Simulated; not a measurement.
Wires are cut from relaxed bulk ScAl (Pm-3m, 19.29 Å³/atom, gap on the mesh 0.00 eV); atoms and period are relaxed, and energies count from that bulk.

Method: DFT PBE, scalar-relativistic, plane waves, PAW.

Plane waves to 420 eV, a k mesh through Γ of 1×1×16 on the computed 16-atom cell and Gaussian smearing (0.05 eV); no spin polarisation.

Start ([001] wire, 16 host atoms a period):

```yaml
crystal:
  lattice:
    - [17.40000, 0.00000, 0.00000]
    - [0.00000, 17.70000, 0.00000]
    - [0.00000, 0.00000, 3.37910]
  atoms:
    - { symbol: Sc, position: [0.35435, 0.35682, 0.50000] }
    - { symbol: Sc, position: [0.35435, 0.54773, 0.50000] }
    - { symbol: Sc, position: [0.35435, 0.73864, 0.50000] }
    - { symbol: Sc, position: [0.54855, 0.35682, 0.50000] }
    - { symbol: Sc, position: [0.54855, 0.54773, 0.50000] }
    - { symbol: Sc, position: [0.54855, 0.73864, 0.50000] }
    - { symbol: Sc, position: [0.74275, 0.35682, 0.50000] }
    - { symbol: Sc, position: [0.74275, 0.54773, 0.50000] }
    - { symbol: Al, position: [0.25725, 0.45227, 0.00000] }
    - { symbol: Al, position: [0.25725, 0.64318, 0.00000] }
    - { symbol: Al, position: [0.45145, 0.26136, 0.00000] }
    - { symbol: Al, position: [0.45145, 0.45227, 0.00000] }
    - { symbol: Al, position: [0.45145, 0.64318, 0.00000] }
    - { symbol: Al, position: [0.64565, 0.26136, 0.00000] }
    - { symbol: Al, position: [0.64565, 0.45227, 0.00000] }
    - { symbol: Al, position: [0.64565, 0.64318, 0.00000] }
```

**Question.** Give the relaxed structure and its energy.

**Answer.** The free energy falls by 47 meV/atom.

```
excess energy (eV per host atom)                      : 0.659
line energy (eV/Å)                                    : 3.422
period (Å)                                            : 3.081
gap on the mesh (eV)                                  : 0
highest filled level or Fermi level under vacuum (eV) : 3.66
```

Relaxed structure:
```xyz
16
Lattice="17.4000 0.0000 0.0000 0.0000 17.7000 0.0000 0.0000 0.0000 3.0806" Properties=species:S:1:pos:R:3 pbc="T T T"
Sc    5.6058    6.4489    1.5403
Sc    6.4501    9.5084    1.5403
Sc    6.2135   13.2483    1.5403
Sc    9.6442    5.3517    1.5403
Sc    9.4685    9.4822    1.5403
Sc    9.4186   13.4548    1.5403
Sc   13.4865    6.7823    1.5403
Sc   12.5121    9.7757    1.5403
Al    4.2326    8.5482    0.0000
Al    4.8274   11.3380    0.0000
Al    7.2652    4.6876    0.0000
Al    8.0473    7.3689    0.0000
Al    7.9463   11.5124    0.0000
Al   12.0481    4.9118    0.0000
Al   11.0987    7.5466    0.0000
Al   10.9352   11.6344    0.0000
```

Each run keeps its start's symmetry and one magnetic start, so lower states can exist.

Time: 8.7 min on 4 threads of Arm Neoverse V2 (shared host), peak memory 2 GiB.